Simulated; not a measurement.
**Vacancy hop by nudged elastic band: CdAu**

The input file (plane waves):

```yaml
crystal:
  lattice:
    - [9.536638, 0.0, 0.0]
    - [0.0, 6.313056, 0.0]
    - [0.0, 0.0, 4.868299]
  atoms:
    - { symbol: Cd, position: [0.12753698, -0.00108166, 0.31195974] }
    - { symbol: Cd, position: [0.37850567, 0.00279794, 0.69990536] }
    - { symbol: Au, position: [0.12823836, 0.24778928, 0.81767201] }
    - { symbol: Au, position: [0.37522063, 0.25684265, 0.19424397] }
    - { symbol: Cd, position: [0.1239381, 0.49934825, 0.31713533] }
    - { symbol: Cd, position: [0.37454783, 0.50311517, 0.68585274] }
    - { symbol: Au, position: [0.1257852, 0.7482347, 0.81454653] }
    - { symbol: Au, position: [0.37974081, 0.73855401, 0.19318235] }
    - { symbol: Cd, position: [0.62580842, 0.00156967, 0.30873818] }
    - { symbol: Cd, position: [0.87431128, -0.00017394, 0.68905982] }
    - { symbol: Au, position: [0.62414826, 0.25485682, 0.81322545] }
    - { symbol: Au, position: [0.87489206, 0.24796966, 0.19194371] }
    - { symbol: Cd, position: [0.62457336, 0.49798389, 0.31148961] }
    - { symbol: Au, position: [0.62255777, 0.75314284, 0.80947274] }
    - { symbol: Au, position: [0.87474222, 0.7499536, 0.19300221] }
kpoints:
  mp_grid: { grid: [2, 2, 3] }
magnetization:
  spin_polarized: false
scf:
  occupations: { method: fermi_dirac, width: 0.1 }
hamiltonian:
  pseudopotentials: { kind: paw }
  xc: pbe
basis:
  ecutwfc: 420
neb:
  images: 3
  relax_end_points: true
  climbing: true
  f_tol: 0.1
  max_iterations: 40
  order_check: false
  final_atoms:
    - { symbol: Cd, position: [0.12753698, -0.00108166, 0.31195974] }
    - { symbol: Cd, position: [0.37850567, 0.00279794, 0.69990536] }
    - { symbol: Au, position: [0.12823836, 0.24778928, 0.81767201] }
    - { symbol: Au, position: [0.37522063, 0.25684265, 0.19424397] }
    - { symbol: Cd, position: [0.1239381, 0.49934825, 0.31713533] }
    - { symbol: Cd, position: [0.37454783, 0.50311517, 0.68585274] }
    - { symbol: Au, position: [0.1257852, 0.7482347, 0.81454653] }
    - { symbol: Au, position: [0.37974081, 0.73855401, 0.19318235] }
    - { symbol: Cd, position: [0.62580842, 0.00156967, 0.30873818] }
    - { symbol: Cd, position: [0.87465803, 0.49725468, 0.68905005] }
    - { symbol: Au, position: [0.62414826, 0.25485682, 0.81322545] }
    - { symbol: Au, position: [0.87489206, 0.24796966, 0.19194371] }
    - { symbol: Cd, position: [0.62457336, 0.49798389, 0.31148961] }
    - { symbol: Au, position: [0.62255777, 0.75314284, 0.80947274] }
    - { symbol: Au, position: [0.87474222, 0.7499536, 0.19300221] }
```

Run with:

```bash
dft run input.yaml --threads 4 --pin off --max-ram 8192MiB --backend cpu --events-out ev --progress --plain --runs-dir out
```

Origin of the cell: a database entry, scaled a little.

The cell is 2×2×1 cells of CdAu with one Cd taken out; atom 10 (Cd) hops into the empty site, 3.14 Å away before the end points are relaxed. All atoms were shaken by about 0.02 Å first.

Output (shortened):

```
Warning: neb: disabling space-group detection — the band's intermediate images generally break the endpoint symmetry, so no spatial operation reduces the k-mesh or symmetrises the density, ex […]
Pseudopotentials: kind: paw
Pseudopotential: Cd, paw, valence charge 20, recommended cutoff 420 eV (normal), Cd.paw
Pseudopotential: Au, paw, valence charge 19, recommended cutoff 420 eV (normal), Au.paw
Functional definition: PBE
  exchange = pbe_x(kappa = kappa, mu = beta*pi^2/3)
  correlation = pbe_c(beta = beta)
parallel-image band execution: 3 concurrent image workers
NEB image 0
Crystal: 15 atoms, lattice volume = 293.098 Å³
Basis set: ecut = 420 eV, 5707 PW (Γ), exchange–correlation on 128×90×72 points (8 copies of the dense FFT grid, shifted against one another)
Bands: 176, of which v1, the nominal top of the filled ones, is band 146 counted from 1 (145 counted from 0)
[… 6 lines left out …]
Initial density: superposition of atomic densities (neutral atoms: chi_scale 0, normalization atom), corrected by the library's trained network
Functional: x = pbe(κ = 0.804, μ = 0.219515), c = pbe(β = 0.066725)
SCF iter   1: F=—  HF=-162977.966141 eV  Δρ=2.91e-3  dr2=6.02e-2  defer=116
SCF iter   2: F=—  HF=-162977.973686 eV  Δρ=2.26e-3  dr2=5.19e-2  defer=124
SCF iter   3: F=—  HF=-162977.963790 eV  Δρ=5.83e-4  dr2=2.25e-3  defer=124
SCF iter   4: F=—  HF=-162977.963397 eV  Δρ=1.33e-4  dr2=6.58e-5  defer=124
SCF iter   5: F=—  HF=-162977.963541 eV  Δρ=4.14e-5  dr2=6.20e-6  defer=124
SCF iter   6: F=—  HF=-162977.963543 eV  Δρ=1.07e-5  dr2=3.44e-7  defer=124
SCF iter   7: F=-162977.963543 eV  HF=-162977.963543 eV  Δρ=3.93e-6  dr2=6.03e-8
NEB iter   1: max|band force component| = 4.036e0 eV/Å  barrier→ = 2.5989 eV  barrier← = 2.5990 eV  Δτ_max = 0.2000 Å  (41 SCF iters)
NEB iter   2: max|band force component| = 1.940e0 eV/Å  barrier→ = 1.5489 eV  barrier← = 1.5490 eV  Δτ_max = 0.0710 Å  (24 SCF iters)
NEB iter   3: max|band force component| = 5.161e-1 eV/Å  barrier→ = 1.3475 eV  barrier← = 1.3476 eV  Δτ_max = 0.0454 Å  (21 SCF iters)
NEB iter   4: max|band force component| = 1.212e-1 eV/Å  barrier→ = 1.3171 eV  barrier← = 1.3172 eV  CI = image 2  Δτ_max = 0.0410 Å  (19 SCF iters)
NEB iter   5: max|band force component| = 6.658e-2 eV/Å  barrier→ = 1.3095 eV  barrier← = 1.3096 eV  CI = image 2  Δτ_max = 0.0000 Å  (19 SCF iters)
--- NEB band (5 images, 5 band iterations, 124 SCF iterations, 49 more in tests of the images' electronic states and relaxations of end points) ---
  forward barrier  = 1.309487 eV
  backward barrier = 1.309593 eV
  lagrangian_above_aufbau_ev (what the smearing adds, to first order; not taken off the barriers): saddle image -0.065089 eV, end points -0.066858 and -0.066658 eV
  climbing image's point = of an order that was not read
  energies are F+E_penalty+E_count in eV, relative to image 0
  image     s (Å)  Δ vs image 0  max|band force component| (eV/Å)
      0    0.0000      0.000000                                 —
      1    0.8794      0.453305                          2.436e-2
  *   2    1.7584      1.309487                          6.658e-2
      3    2.6368      0.450679                          2.382e-2
      4    3.5154     -0.000107                                 —
```

The converged band:

```json
{"image": "0", "path over all atoms (Å)": "0.00", "ΔF (eV)": "0.000", "Cd x": "8.35", "y": "0.00", "z (Å)": "3.36"}
{"image": "1", "path over all atoms (Å)": "0.88", "ΔF (eV)": "0.453", "Cd x": "8.35", "y": "0.72", "z (Å)": "3.14"}
{"image": "2", "path over all atoms (Å)": "1.76", "ΔF (eV)": "1.309", "Cd x": "8.35", "y": "1.58", "z (Å)": "3.08"}
{"image": "3", "path over all atoms (Å)": "2.64", "ΔF (eV)": "0.451", "Cd x": "8.35", "y": "2.43", "z (Å)": "3.14"}
{"image": "4", "path over all atoms (Å)": "3.52", "ΔF (eV)": "0.000", "Cd x": "8.35", "y": "3.16", "z (Å)": "3.35"}
```

Relaxed start, forces in eV/Å:

```xyz
15
Lattice="9.537 0.000 0.000 0.000 6.313 0.000 0.000 0.000 4.868" Properties=species:S:1:pos:R:3:forces:R:3 pbc="T T T" image=0
Cd    1.132    0.000    1.436    0.003    0.000    0.008
Cd    3.584    0.000    3.545    0.000    0.000   -0.006
Au    1.114    1.624    3.904   -0.004    0.002    0.003
Au    3.581    1.580    1.091    0.000    0.001    0.001
Cd    1.126    3.157    1.502    0.008    0.000   -0.002
Cd    3.583    3.157    3.543    0.000    0.000    0.002
Au    1.114    4.690    3.904   -0.003   -0.002    0.003
Au    3.581    4.734    1.091   -0.001   -0.001    0.001
Cd    6.031    0.000    1.427   -0.003    0.000    0.009
Cd    8.352    0.000    3.358    0.000    0.000   -0.019
Au    6.054    1.626    3.894    0.002    0.002    0.004
Au    8.350    1.688    0.854    0.001   -0.016   -0.005
Cd    6.033    3.157    1.491   -0.006    0.000   -0.001
Au    6.054    4.688    3.894    0.003   -0.001    0.004
Au    8.350    4.626    0.854    0.001    0.016   -0.004
```

Highest image (2), forces in eV/Å:

```xyz
15
Lattice="9.537 0.000 0.000 0.000 6.313 0.000 0.000 0.000 4.868" Properties=species:S:1:pos:R:3:forces:R:3 pbc="T T T" image=2
Cd    1.072   -0.051    1.507    0.002   -0.010   -0.004
Cd    3.584   -0.099    3.618    0.000    0.007    0.003
Au    1.387    1.577    3.999    0.004    0.001    0.011
Au    3.583    1.576    1.199    0.000    0.000    0.023
Cd    1.076    3.207    1.507    0.001    0.011   -0.004
Cd    3.583    3.254    3.619    0.000   -0.008    0.003
Au    1.066    4.735    3.891    0.011   -0.001    0.005
Au    3.580    4.735    1.185    0.000    0.000   -0.014
Cd    6.090   -0.052    1.503   -0.002   -0.010   -0.004
Cd    8.354    1.581    3.079    0.004   -0.001   -0.067
Au    5.780    1.577    3.994   -0.006    0.001    0.010
Au    8.347    1.582    0.644   -0.003    0.000    0.040
Cd    6.086    3.208    1.503   -0.001    0.010   -0.004
Au    6.102    4.735    3.887   -0.011   -0.001    0.007
Au    8.351    4.733    0.653    0.000    0.000   -0.004
```

Relaxed end, forces in eV/Å:

```xyz
15
Lattice="9.537 0.000 0.000 0.000 6.313 0.000 0.000 0.000 4.868" Properties=species:S:1:pos:R:3:forces:R:3 pbc="T T T" image=4
Cd    1.122   -0.001    1.506    0.005    0.000   -0.003
Cd    3.583   -0.001    3.530    0.000    0.001    0.007
Au    1.115    1.532    3.908   -0.003   -0.001    0.001
Au    3.581    1.572    1.078    0.000    0.001    0.003
Cd    1.138    3.156    1.441    0.000   -0.001    0.000
Cd    3.583    3.156    3.534    0.000   -0.001    0.000
Au    1.114    4.780    3.908   -0.001    0.002    0.000
Au    3.582    4.740    1.078   -0.001   -0.002    0.003
Cd    6.041   -0.001    1.500   -0.005    0.000   -0.002
Cd    8.351    3.156    3.354    0.000    0.000   -0.005
Au    6.052    1.531    3.903    0.001   -0.001    0.001
Au    8.351    1.475    0.854    0.000   -0.001   -0.003
Cd    6.026    3.156    1.436    0.000   -0.001    0.001
Au    6.052    4.780    3.903    0.002    0.002    0.001
Au    8.350    4.837    0.855    0.000    0.000   -0.004
```

Barrier of this path: 1.31 eV forwards, 1.31 eV backwards, after 5 band iterations.

Caveats: no spin-orbit coupling, though heavy elements are present; the k mesh is coarse if the cell is a metal; a small cell with a neutral vacancy and no spin, whose shape can make like sites unlike; the cell is held at a rescaled volume, and strain moves barriers; the hop was drawn among near neighbours and need not be the easiest path; few images and a loose tolerance, and neither the top nor the ends were tested for their order.

It ran for 5.4 min on 4 threads of Arm Neoverse V1, on a shared host, peak memory 2.2 GiB, from the program's own first density.
